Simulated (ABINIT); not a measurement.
# CrAgS2 (R3m) in ABINIT: reference runs

How does CrAgS2 come out in PBEsol? The cell is run as given.

Everything below comes from runs of ABINIT 10.8.3 (patched build). Logs are shortened: lines on timing, memory, paths and dates and some standing lists are left out, and cuts for length are marked. The log counts tension as positive stress, the text compression.

## Step 1: The crystal as given

The structure is trigonal, space group R3m (No. 160). Conventional cell: a = 3.497 Å, b = 3.497 Å, c = 20.481 Å, α = 90.00°, β = 90.00°, γ = 120.00°. Ag (site symmetry 3m) is surrounded by 4 S at 2.36 to 2.71 Å. Around Cr (site symmetry 3m) lie 6 S at 2.39 to 2.45 Å. Around S (site symmetry 3m) lie 3 Cr at 2.45 Å and 3 Ag at 2.71 Å. S (site symmetry 3m) has 1 Ag at 2.36 Å and 3 Cr at 2.39 Å as nearest neighbours.

## Step 2: Single point, PBEsol, collinear spin, ferromagnetic start

Contents of run.abi:

```
# Pseudopotentials
pp_dirpath "./"
pseudos "Ag.GGA_PBE-JTH.xml, Cr.GGA_PBE-JTH.xml, S.GGA_PBE-JTH.xml"

# Structure
acell 13.4536287854 13.4536287854 13.4536287854
rprim
     0.2456262267     0.1418123681     0.9589353518
    -0.2456262267     0.1418123681     0.9589353518
     0.0000000000    -0.2836247362     0.9589353518
ntypat 3
znucl 47 24 16
natom 4
typat 1 2 3 3
xcart
     0.0000000000    -0.0000000002    32.6657377601
     0.0000000000     0.0000000000     0.0000000000
     0.0000000000    -0.0000000001    10.2912555337
     0.0000000000    -0.0000000001    28.2032264287

# Plane-wave basis
ecut 23.0
pawecutdg 45.0
pawxcdev 0

# k points
kptopt 1
ngkpt 9 9 9
nshiftk 1
shiftk 0.0 0.0 0.0

# Exchange and correlation
ixc -116133

# Bands and occupations
nband 24
occopt 3
tsmear 0.00183747

# Spin
nsppol 2
spinat
     0.0000000000     0.0000000000     0.0000000000
     0.0000000000     0.0000000000     3.0000000000
     0.0000000000     0.0000000000     0.0000000000
     0.0000000000     0.0000000000     0.0000000000

# SCF cycle
nstep 100
tolvrs 1.0e-9

# Output
iomode 3
prtwf 0
prtden 0
prteig 0
prtebands 0
enunit 1
```

Potentials or basis: JTH PAW PBE v2.0.

Launch:

```console
mpirun --bind-to none -np 4 abinit run.abi > log 2>&1
```

run.abo:

```text
.Version 10.8.3 of ABINIT
 Symmetries : space group R3 m (#160); Bravais hR (rhombohedral)
================================================================================
 Values of the parameters that define the memory need of the present run
     intxc =       0    ionmov =       0      iscf =      17    lmnmax =      18
     lnmax =       6     mgfft =      60  mpssoang =       3    mqgrid =    3001
     natom =       4  nloc_mem =       2    nspden =       2   nspinor =       1
    nsppol =       2      nsym =       6    n1xccc =       1    ntypat =       3
    occopt =       3   xclevel =       2
       mpw =        2591          nfft =      216000          nkpt =          85
Pmy_natom=         1
 PAW method is used; the additional fine FFT grid is defined by:
   mgfftf=        90    nfftf =    729000
================================================================================
================================================================================

--------------------------------------------------------------------------------
------------- Echo of variables that govern the present computation ------------
--------------------------------------------------------------------------------
 -outvars: echo values of preprocessed input variables --------
            acell      1.3453628785E+01  1.3453628785E+01  1.3453628785E+01 Bohr
              amu      1.07868200E+02  5.19961000E+01  3.20660000E+01
             ecut      2.30000000E+01 Hartree
           enunit           1
                       outvar_i_n : Printing only first  50 k-points.
              ixc     -116133
                       outvar_i_n : Printing only first  50 k-points.
         kptrlatt        9    0    0      0    9    0      0    0    9
          kptrlen      5.94821533E+01
            natom           4
            nband          24
            ngfft          60      60      60
          ngfftdg          90      90      90
             nkpt          85
           nspden           2
           nsppol           2
            nstep         100
             nsym           6
           ntypat           3
                       prtocc : prtvol=0, do not print more k-points.
                       1.000000  1.000000  1.000000  1.000000  1.000000  1.000000
                       1.000000  1.000000  1.000000  1.000000  1.000000  1.000000
                       1.000000  1.000000  1.000000  1.000000  1.000000  1.000000
                       1.000000  0.000000  0.000000  0.000000  0.000000  0.000000
                       1.000000  1.000000  1.000000  1.000000  1.000000  1.000000
                       1.000000  1.000000  1.000000  1.000000  1.000000  1.000000
[... 192 lines left out ...]
                       1.000000  1.000000  1.000000  1.000000  1.000000  1.000000
                       0.000000  0.000000  0.000000  0.000000  0.000000  0.000000
                       prtocc : prtvol=0, do not print more k-points.
           occopt           3
        pawecutdg      4.50000000E+01 Hartree
         pawxcdev           0
           prtden           0
        prtebands           0
           prteig           0
            prtwf           0
            rprim      2.4562622670E-01  1.4181236810E-01  9.5893535180E-01
                      -2.4562622670E-01  1.4181236810E-01  9.5893535180E-01
                       0.0000000000E+00 -2.8362473620E-01  9.5893535180E-01
          spgroup         160
           spinat      0.0000000000E+00  0.0000000000E+00  0.0000000000E+00
                       0.0000000000E+00  0.0000000000E+00  3.0000000000E+00
                       0.0000000000E+00  0.0000000000E+00  0.0000000000E+00
                       0.0000000000E+00  0.0000000000E+00  0.0000000000E+00
           tolvrs      1.00000000E-09
           tsmear      1.83747000E-03 Hartree
            typat      1  2  3  3
           useylm           1
                       outvars : Printing only first  50 k-points.
           xangst     -3.1893350978E-17 -6.6438399309E-17  1.7285963988E+01
                       0.0000000000E+00  0.0000000000E+00  0.0000000000E+00
                       1.0575966475E-17 -5.2581353727E-17  5.4458978963E+00
                       1.3427427085E-17 -9.6105811112E-17  1.4924504690E+01
            xcart     -6.0269698585E-17 -1.2555037894E-16  3.2665737760E+01
                       0.0000000000E+00  0.0000000000E+00  0.0000000000E+00
                       1.9985680154E-17 -9.9364357874E-17  1.0291255534E+01
                       2.5374159765E-17 -1.8161366211E-16  2.8203226429E+01
             xred      8.4400000003E-01  8.4400000003E-01  8.4400000003E-01
                       0.0000000000E+00  0.0000000000E+00  0.0000000000E+00
                       2.6590000001E-01  2.6590000001E-01  2.6590000001E-01
                       7.2870000003E-01  7.2870000003E-01  7.2870000003E-01
            znucl       47.00000   24.00000   16.00000

================================================================================

 chkinp: Checking input parameters for consistency.

================================================================================
== DATASET  1 ==================================================================

--- !DatasetInfo
iteration_state: {dtset: 1, }
dimensions: {natom: 4, nkpt: 85, mband: 24, nsppol: 2, nspinor: 1, nspden: 2, mpw: 2591, }
cutoff_energies: {ecut:  23.0, pawecutdg:  45.0, }
electrons: {nelect:   3.70000000E+01, charge:   0.00000000E+00, occopt:   3.00000000E+00, tsmear:   1.83747000E-03, }
meta: {optdriver: 0, ionmov: 0, optcell: 0, iscf: 17, paral_kgb: 0, }
...

 Real(R)+Recip(G) space primitive vectors, cartesian coordinates (Bohr,Bohr^-1):
 R(1)=  3.3045641  1.9078910 12.9011603  G(1)=  0.1513059  0.0873565  0.0258375
 R(2)= -3.3045641  1.9078910 12.9011603  G(2)= -0.1513059  0.0873565  0.0258375
 R(3)=  0.0000000 -3.8157819 12.9011603  G(3)=  0.0000000 -0.1747130  0.0258375
 Unit cell volume ucvol=  4.8803138E+02 bohr^3
[... 119 lines left out ...]
force_length_stats: {min:   1.67109638E-03, max:   1.09058099E-02, mean:   6.28845316E-03, }
...

 Integrated electronic and magnetization densities in atomic spheres:
 ------------------------------------------------------------------------------------------------------------
 Radius=ratsph(iatom), smearing ratsm=  0.0000. Diff(up-dn)=approximate z local magnetic moment.
    Atom    Radius    up_density   dn_density  Total(up+dn)  Diff(up-dn)
    1 Ag   2.51516     4.880628     4.862903      9.743531     0.017725
    2 Cr   2.10818     7.357964     4.651809     12.009773     2.706155
    3  S   1.90380     1.769929     1.790121      3.560050    -0.020192
    4  S   1.90380     1.761933     1.819134      3.581067    -0.057201
 ------------------------------------------------------------------------------------------------------------
  Sum:                15.770454    13.123966     28.894420     2.646488
 Total magnetization (from the atomic spheres):                2.646488
 Total magnetization (exact up - dn):                          2.999841

================================================================================

 ----iterations are completed or convergence reached----

 Mean square residual over all n,k,spin=   38.748E-10; max=  74.855E-07
 reduced coordinates (array xred) for    4 atoms
       0.844000000032      0.844000000032      0.844000000032
       0.000000000000      0.000000000000      0.000000000000
       0.265900000011      0.265900000011      0.265900000011
       0.728700000029      0.728700000029      0.728700000029
 rms dE/dt=  9.3639E-02; max dE/dt=  1.4056E-01; dE/dt below (all hartree)
    1      -0.109970479276     -0.109970479276     -0.109970479276
    2       0.021425642609      0.021425642609      0.021425642609
    3      -0.052553083694     -0.052553083694     -0.052553083694
    4       0.140564162246      0.140564162246      0.140564162246

 cartesian coordinates (angstrom) at end:
    1     -0.00000000000000    -0.00000000000000    17.28596398825153
    2      0.00000000000000     0.00000000000000     0.00000000000000
    3      0.00000000000000    -0.00000000000000     5.44589789631887
    4      0.00000000000000    -0.00000000000000    14.92450468988029

 cartesian forces (hartree/bohr) at end:
    1      0.00000000000000     0.00000000000000     0.00851373346264
    2     -0.00000000000000    -0.00000000000000    -0.00167109637551
    3     -0.00000000000000    -0.00000000000000     0.00406317285734
    4     -0.00000000000000     0.00000000000000    -0.01090580994447
 frms,max,avg= 4.1904881E-03 1.0905810E-02   0.000E+00  0.000E+00  1.034E-05 h/b

 cartesian forces (eV/Angstrom) at end:
    1      0.00000000000000     0.00000000000000     0.43779377688810
    2     -0.00000000000000    -0.00000000000000    -0.08593123063895
    3     -0.00000000000000    -0.00000000000000     0.20893674897983
    4     -0.00000000000000     0.00000000000000    -0.56079929522899
 frms,max,avg= 2.1548356E-01 5.6079930E-01   0.000E+00  0.000E+00  5.319E-04 e/A
 length scales= 13.453628785400 13.453628785400 13.453628785400 bohr
              =  7.119353752352  7.119353752352  7.119353752352 angstroms
 Fermi (or HOMO) energy (eV) =   5.63859   Average Vxc (eV)= -10.92311
 Eigenvalues (   eV  ) for nkpt=  85  k points, SPIN UP:
 kpt#   1, nband= 24, wtk=  0.00137, kpt=  0.0000  0.0000  0.0000 (reduced coord)
 -67.12735  -38.59417  -38.55763  -38.55763   -8.87331   -7.40895   -1.16882    0.55489
   1.21302    1.21302    1.53791    1.53791    1.91473    1.91473    3.90415    4.01187
   4.01187    4.15852    5.14150    5.14150    7.24615    7.52048    7.52048   10.80995
 prteigrs : prtvol=0 or 1, do not print more k-points.

 Eigenvalues (   eV  ) for nkpt=  85  k points, SPIN DOWN:
 kpt#   1, nband= 24, wtk=  0.00137, kpt=  0.0000  0.0000  0.0000 (reduced coord)
 -64.22450  -35.77040  -35.67518  -35.67518   -8.79536   -7.41622   -0.90413    0.59693
   1.26213    1.26213    1.57111    1.57111    2.63658    2.63658    3.91011    5.13954
   5.13954    6.32738    6.62044    6.62044    7.84136    8.67426    8.67426   11.13033
 prteigrs : prtvol=0 or 1, do not print more k-points.

--- !EnergyTerms
iteration_state     : {dtset: 1, }
comment             : Components of total free energy in Hartree
kinetic             :  3.41431366371253E+01
hartree             :  4.00362356230792E+01
xc                  : -2.39695699225864E+01
Ewald energy        : -1.00368395775194E+02
psp_core            :  5.60436979674222E+00
local_psp           : -1.05505013539042E+02
PAW spherical_terms :  3.79727374262285E+00
internal            : -1.46261963437253E+02
'-kT*entropy'       : -2.66463150455902E-06
total_energy        : -1.46261966101885E+02
total_energy_eV     : -3.97999085269497E+03
...

--- !EnergyTermsDC
iteration_state     : {dtset: 1, }
comment             : '"Double-counting" decomposition of free energy'
band_energy         : -1.22359805543835E+01
Ewald energy        : -1.00368395775194E+02
psp_core            :  5.60436979674222E+00
xc_dc               : -4.66537728093134E+01
PAW spherical_terms :  7.39181670832222E+00
internal            : -1.46261962633827E+02
'-kT*entropy'       : -2.66463150455902E-06
total_energy_dc     : -1.46261965298458E+02
total_energy_dc_eV  : -3.97999083083262E+03
...

--- !EnergyTermsWithPAWCore
iteration_state     : {dtset: 1, }
comment             : 'Components of total free energy, including PAW core contributions'
Total energy        : -7.16065722349835E+03
Total energy DC     : -7.16065722269493E+03
Total energy (eV)   : -1.94851409483688E+05
Total energy DC (eV): -1.94851409461825E+05
...

 Cartesian components of stress tensor (hartree/bohr^3)
  sigma(1 1)=  1.09241715E-04  sigma(3 2)=  0.00000000E+00
  sigma(2 2)=  1.09241716E-04  sigma(3 1)=  0.00000000E+00
  sigma(3 3)=  1.43116907E-04  sigma(2 1)=  0.00000000E+00

-Cartesian components of stress tensor (GPa)         [Pressure= -3.5462E+00 GPa]
- sigma(1 1)=  3.21400221E+00  sigma(3 2)=  0.00000000E+00
- sigma(2 2)=  3.21400224E+00  sigma(3 1)=  0.00000000E+00
- sigma(3 3)=  4.21064479E+00  sigma(2 1)=  0.00000000E+00

== END DATASET(S) ==============================================================
================================================================================

 -outvars: echo values of variables after computation  --------
            acell      1.3453628785E+01  1.3453628785E+01  1.3453628785E+01 Bohr
           etotal     -1.4626196530E+02
            fcart      8.8292792058E-19  3.2841082737E-18  8.5137334626E-03
                      -5.0095635691E-19 -1.3848455735E-18 -1.6710963755E-03
                      -2.9071503698E-19 -1.9104830936E-18  4.0631728573E-03
                      -9.1256526689E-20  1.1220393394E-20 -1.0905809944E-02
            rprim      2.4562622670E-01  1.4181236810E-01  9.5893535180E-01
                      -2.4562622670E-01  1.4181236810E-01  9.5893535180E-01
                       0.0000000000E+00 -2.8362473620E-01  9.5893535180E-01
           strten      1.0924171477E-04  1.0924171563E-04  1.4311690739E-04
                       0.0000000000E+00  0.0000000000E+00  0.0000000000E+00
           xangst     -3.1893350978E-17 -6.6438399309E-17  1.7285963988E+01
                       0.0000000000E+00  0.0000000000E+00  0.0000000000E+00
                       1.0575966475E-17 -5.2581353727E-17  5.4458978963E+00
                       1.3427427085E-17 -9.6105811112E-17  1.4924504690E+01
             xred      8.4400000003E-01  8.4400000003E-01  8.4400000003E-01
                       0.0000000000E+00  0.0000000000E+00  0.0000000000E+00
                       2.6590000001E-01  2.6590000001E-01  2.6590000001E-01
                       7.2870000003E-01  7.2870000003E-01  7.2870000003E-01
 Calculation completed.
```

Run time: 8.2 min. Hardware: 4 MPI ranks of Arm Neoverse V2, shared host; peak memory 2.2 GiB.

Results:

```
Free energy                                           : -3979.9908 eV
Pressure                                              : -3.5 GPa
Largest force                                         : 0.561 eV/Å
Band gap on the k mesh                                : 0.62 eV, indirect (least direct gap 0.77 eV)
Net moment                                            : 3.00 μB per cell
Site moments                                          : Ag +0.02; Cr +2.71; S -0.02, -0.06 μB
Valence electrons inside the program's atomic spheres : Ag 9.74; Cr 12.01; S 3.56, 3.58
```

Forces on the atoms (eV/Å):
```
Ag   0.000  0.000  0.438
Cr   0.000  0.000 -0.086
S    0.000  0.000  0.209
S    0.000  0.000 -0.561
```

Stress tensor (GPa, compression positive):
```
-3.21  0.00  0.00
 0.00 -3.21  0.00
 0.00  0.00 -4.21
```

Caveat: the PAW data sets were made with another functional, which shifts forces and pressure a little; an odd mesh through Γ misses points on the zone boundary, where band edges often lie; a cell with one magnetic atom can't hold antiferromagnetic order, which such compounds often take.
